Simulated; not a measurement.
Input deck for the program, then the block of the output on the nuclei.

The cell is a Materials Project structure (computed, not necessarily an observed phase), atoms as given.

```yaml
crystal:
  lattice:
    - [6.2458945477, 3.6060688984, 2.3708512724]
    - [-6.2458945477, 3.6060688984, 2.3708512724]
    - [0.0, -7.2121377969, 2.3708512724]
  atoms:
    - { symbol: Si, position: [0.21438067, 0.72974754, 0.94299769] }
    - { symbol: Si, position: [0.72974754, 0.94299769, 0.21438067] }
    - { symbol: Si, position: [0.78561933, 0.27025246, 0.05700231] }
    - { symbol: Si, position: [0.27025246, 0.05700231, 0.78561933] }
    - { symbol: Si, position: [0.94299769, 0.21438067, 0.72974754] }
    - { symbol: Si, position: [0.05700231, 0.78561933, 0.27025246] }
    - { symbol: O, position: [0.5369346, 0.22270739, 0.97002496] }
    - { symbol: O, position: [0.83420903, 0.1565717, 0.19610937] }
    - { symbol: O, position: [0.02997504, 0.4630654, 0.77729261] }
    - { symbol: O, position: [0.4630654, 0.77729261, 0.02997504] }
    - { symbol: O, position: [0.80389063, 0.16579097, 0.8434283] }
    - { symbol: O, position: [0.8434283, 0.80389063, 0.16579097] }
    - { symbol: O, position: [0.1565717, 0.19610937, 0.83420903] }
    - { symbol: O, position: [0.16579097, 0.8434283, 0.80389063] }
    - { symbol: O, position: [0.19610937, 0.83420903, 0.1565717] }
    - { symbol: O, position: [0.77729261, 0.02997504, 0.4630654] }
    - { symbol: O, position: [0.22270739, 0.97002496, 0.5369346] }
    - { symbol: O, position: [0.97002496, 0.5369346, 0.22270739] }
kpoints:
  mp_grid: { grid: [4, 4, 4] }
scf:
  occupations: { method: fermi_dirac, width: 0.02 }
hamiltonian:
  xc: pbe
  pseudopotentials: { kind: paw, frozen_core: stored }
output:
  forces: true
  stress: true
  populations: true
  efg: { quadrupole_moments_barn: { O: -0.02558 } }
  write_density: true
  write_potential: true
  elf: true
  volumetric_format: npy
```

```sh
dft run input.yaml --threads 1 --pin off --max-ram 3072MiB --backend cpu --events-out ev --progress --plain --runs-dir out
```

Of the output, the block on the nuclei alone is shown; the set-up, the SCF iterations, energies, forces and stress are cut. One atom of each set with nearly equal values is shown.

```
--- PAW observables at the nuclei: V_zz in 10²¹ V/m², potentials from the cell's mean, atoms counted from 1 ---
  atom   1  Si V_zz =    -0.752429   η = 0.2579   by run symmetry: allowed
            electrostatic potential = -1351.805250 V   contact ρ = none
  atom   7  O  V_zz =    +9.752797   η = 0.1446   by run symmetry: allowed   C_q = -6.0323 MHz
            electrostatic potential = -616.108535 V   contact ρ = none
  atom   8  O  V_zz =    +9.624951   η = 0.1844   by run symmetry: allowed   C_q = -5.9532 MHz
            electrostatic potential = -616.154424 V   contact ρ = none
```

The run took 13 s of wall time (13 s of CPU time) and 0.66 GiB at its peak, on 1 thread of AMD EPYC 9R14 (Zen 4) (x86_64; 16 cores open to the job, memory cap 3.0 GiB, no GPU), a shared host with a load of 0.2 a core.

The largest force is 0.3 eV/Å, so the atoms aren't at the calculated equilibrium and relaxing them would move these values.
